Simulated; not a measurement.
Mg₃ZnO₄ (R-3m) from a database of computed structures was relaxed with 3 functionals in a PAW code, cell and atoms free, the symmetry of the start kept (meshes: PBE 8×8×8, r2SCAN 8×8×8, PBEsol 8×8×8). Calculated for a static, non-magnetic cell.

The PBE result:
```
Mg Zn O
1.0
     1.51219    0.87307    9.85483
    -1.51219    0.87307    9.85483
     0.00000   -1.74613    9.85483
Mg Zn O
3 1 4
Direct
  0.75036 0.75036 0.75036
  0.50000 0.50000 0.50000
  0.24964 0.24964 0.24964
  0.00000 0.00000 0.00000
  0.87479 0.87479 0.87479
  0.62345 0.62345 0.62345
  0.37655 0.37655 0.37655
  0.12521 0.12521 0.12521
```

It is trigonal, R-3m (No. 166); conventional cell a = 3.024 Å, c = 29.565 Å, 9.76 Å³ an atom. Mg has 6 O at 2.12–2.13 Å; Mg has 6 O at 2.13 Å; Zn has 6 O at 2.16 Å; O has 6 Mg at 2.13 Å; O has 3 Mg at 2.12 Å and 3 Zn at 2.16 Å.

**Question.** How does the cell change with r2SCAN?

**Answer.** a = 2.986 Å, c = 29.206 Å; the volume differs by -3.7 % from PBE's. Around Mg lie 6 O at 2.09–2.11 Å; around Mg lie 6 O at 2.11 Å; around Zn lie 6 O at 2.13 Å (further sites aren't listed).

**Question.** What lattice does PBEsol give?

**Answer.** a = 2.992 Å, c = 29.225 Å; the volume differs by -3.2 % from PBE's. Mg has 6 O at 2.10–2.11 Å; Mg has 6 O at 2.11 Å; Zn has 6 O at 2.13 Å (further sites aren't listed).

**Question.** Held at the r2SCAN cell, what mean stress does PBE find, and does its sign point to its own minimum?

**Answer.** Yes. PBE +6.21 GPa, and its relaxed volume is +3.8 % from r2SCAN's. Compression counts positive, so a positive stress asks for a larger cell.

Wall time of the runs with 8 atoms in the input: PBE band structure, 7.5 s; PBE relaxation, 10 s; PBEsol relaxation, 21 s; r2SCAN relaxation, 37 s. They ran on 4 threads of Arm Neoverse V2. Launch command: `dft run input.yaml --threads 4 --pin off --max-ram 6451MiB --backend cpu --events-out ev --progress --plain --runs-dir out`. Each time covers all that its run computed. The hosts were shared, so the times are rough. The program was a development build.
